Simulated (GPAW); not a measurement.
Fe in GPAW: the effect of target pressure

Crystal: Fe.

```xyz
1
Lattice="-1.4430 1.4430 1.4430 1.4430 -1.4430 1.4430 1.4430 1.4430 -1.4430" Properties=species:S:1:pos:R:3 pbc="T T T"
Fe    0.0000    0.0000    0.0000
```

Alike in all runs:

* Program: GPAW 26.7.0
* Task: relaxation of cell and atoms
* Functional: PBEsol
* Potentials or basis: PAW data sets generated in the run's folder for this functional
* Cutoff: 600 eV
* Basis: pw
* k mesh: 13 × 13 × 13
* Occupations: fermi-dirac, width 0.05 eV
* Spin: collinear spin, ferromagnetic start
* Starting moments: [3.0] μB

Each run relaxes the cell or the atoms first.

```tsv
target pressure	target pressure	relaxed volume (Å³/atom)	moment (μB)
0 GPa	-	10.95	2.07
2 GPa	2 GPa	10.85	2.06
5 GPa	5 GPa	10.72	2.04
10 GPa	10 GPa	10.51	2.01
20 GPa	20 GPa	?	?
30 GPa	30 GPa	9.89	1.97
```

Task: What does the run with target pressure 20 GPa give?

Result: Relaxed volume 10.18 Å³/atom; moment 1.99 μB.

Worked out: In Murnaghan's law V^(-B') rises as a straight line in P. The other rows fit best with B' = 5.5, V0 = 10.95 Å³/atom and B0 = 220 GPa, which gives 10.17 Å³/atom at 20 GPa, against the run's 10.18. A parabola through the other rows of the moment, of slope -0.00208 μB per GPa there, gives 1.98 μB, against the run's 1.99.

Caveats: each step starts from the last one's moments, so a moment once lost doesn't come back; the real-space grid changes only in steps as the cell moves; the volume moved by over 15 % at a fixed basis, so the end points are rough (some runs).

Timing: 6 timed runs behind this (PBEsol cell relaxation) took 80 to 92 s of wall time each (median 82 s), on one thread of Arm Neoverse V1. The hosts were shared with other jobs, which can slow a run.
